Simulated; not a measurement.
Runs of the program on In2Se3. The typed cell holds 5 atoms: a = 3.975 Å, b = 3.976 Å, c = 9.864 Å, α = 89.81°, β = 89.90°, γ = 60.03°. The cell comes from a database or a generator and needn't be the stable form of this composition.

| task | level | cell | k mesh | cutoff (eV) | points for each segment of the path | gap on the mesh (eV) | pressure (GPa) | relaxed volume (Å³/atom) | largest force (eV/Å) |
| --- | --- | --- | --- | --- | --- | --- | --- | --- | --- |
| band structure | PBE | as given | 8 × 8 × 3 | 420 | 14 | 0.23 | 1.8 | - | 0.24 |
| band structure | r2SCAN | as given | 8 × 8 × 3 | 500 | 14 | 0.52 | -0.1 | - | 0.02 |
| relaxation of cell and atoms | r2SCAN | relaxed | 8 × 8 × 3 | 500 | - | 0.52 | 0.0 | 26.98 | 0.01 |
| phonons | PBE | as given | 8 × 8 × 4 | 420 | - | 0.23 | - | - | - |
| relaxation of cell and atoms | PBEsol | relaxed | 8 × 8 × 3 | 420 | - | none | 0.0 | 25.62 | - |
| band structure | PBEsol | as given | 8 × 8 × 3 | 420 | 14 | (a) | (d) | - | 0.13 |
| band structure | LDA | as given | 8 × 8 × 3 | 420 | 14 | none | (b) | - | (c) |
| relaxation of cell and atoms | PBE | relaxed | 8 × 8 × 3 | 420 | - | 0.41 | 0.0 | 29.50 | - |

Alike in all rows: potentials or basis built-in PAW; no spin polarisation; smearing fermi-dirac 0.05 eV.

Fill in the values left out.

(a) 0.17; (b) -2.7; (c) 0.14; (d) -1.0.

Caveats: spin-orbit coupling is left out, which moves the levels of the heavy elements (some runs); the PAW data sets come from PBE, with cores solved anew for the run's functional, which leaves a small shift of forces and pressure (some runs); the plane-wave basis is chosen anew once the cell has moved, so the energies of steps on either side of that aren't comparable (some runs); odd divisions of the mesh miss points on the zone boundary, where band edges often lie, so the gap on the mesh can be too wide (some runs); some modes are imaginary (some runs).

A k mesh can miss the band edges, and the runs leave out spin-orbit coupling on In, Se.

A gap of «none» marks a metal or a gap under the smearing width.

Timing: 8 timed runs behind this needed 33 s to 9.3 min of wall time each (median 2.1 min), on one thread of Intel Xeon at 2.3 GHz. Among them: PBE band structure (5 atoms), 33 s; PBEsol band structure (5 atoms), 34 s; r2SCAN band structure (5 atoms), 80 s; r2SCAN cell relaxation (5 atoms), 2.8 min; PBE cell relaxation (5 atoms), 3.3 min; PBE phonon run, 9.3 min. Launch command: `dft run input.yaml --threads 1 --pin off --max-ram 3584MiB --backend cpu --events-out ev --progress --plain --runs-dir out`. The times give a sense of scale, and aren't a controlled comparison. The hosts were shared with other jobs. The program was a development build.
